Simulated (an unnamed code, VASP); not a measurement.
**Mg: VASP beside the unnamed code**

The input INCAR:

```
SYSTEM = Mg
PREC = Accurate ; ENCUT = 600
EDIFF = 1E-6 ; ISMEAR = -1
SIGMA = 0.1 ; LREAL = .FALSE.
LASPH = .TRUE. ; NELM = 60
ALGO = Normal ; ISIF = 3
LWAVE = .FALSE. ; LCHARG = .FALSE.
IBRION = 2 ; NSW = 80
EDIFFG = -0.01
```

KPOINTS

```
Automatic mesh
0
G
  11 11 6
  0 0 0
```

Contents of POSCAR:

```
Mg
1.0
    3.2092715325      0.0000000000      0.0000000000
   -1.6046357662      2.7793106748      0.0000000000
    0.0000000000      0.0000000000      5.2103300000
Mg
2
Direct
    0.3333333333      0.6666666667      0.2500000000
    0.6666666667      0.3333333333      0.7500000000
```

Input for the unnamed code:

```yaml
crystal:
  lattice:
    - [3.2092715325, 0.0, 0.0]
    - [-1.6046357662, 2.7793106748, 0.0]
    - [0.0, 0.0, 5.21033]
  atoms:
    - { symbol: Mg, position: [0.3333333333, 0.6666666667, 0.25] }
    - { symbol: Mg, position: [0.6666666667, 0.3333333333, 0.75] }
hamiltonian:
  xc: lda
  pseudopotentials:
    kind: paw
    paw:
      Mg: "pseudopotentials/Mg.paw"
basis:
  ecutwfc: 420
  fft_grid_basis: typed
kpoints:
  mp_grid: { grid: [11, 11, 6], shift: [0, 0, 0] }
magnetization:
  spin_polarized: false
scf:
  occupations: { method: fermi_dirac, width: 0.1 }
relax:
  max_steps: 60
  f_tol: 0.01
  cell: {}
```

Alike in both runs: task relaxation of cell and atoms; functional LDA; k mesh 11 × 11 × 6; occupations fermi-dirac, width 0.1 eV; no spin polarisation.

```csv
,VASP,unnamed code
version,VASP 6.6.1,unnamed code
potentials or method,"VASP PAW LDA potentials, release 64 (Mg)","plane waves (420 eV) with PAW, scalar-relativistic"
plane-wave cutoff (eV),600,420
valence electrons in the cell,4,20
```

```tsv
	VASP	unnamed code	unnamed code less VASP
relaxed volume (Å³/atom)	21.45	21.61	+0.160
relaxed cell length with the largest relative difference (Å)	3.124	3.132	+0.0082
energy change over the relaxation (meV/atom)	-17	-14	+3.5
```

The two sets of potentials don't hold the same shells in valence. The unnamed code warned: «pseudo_functional_mismatch».

LDA usually gives volumes a few per cent too small. Zero-point motion and thermal expansion aren't in these numbers.
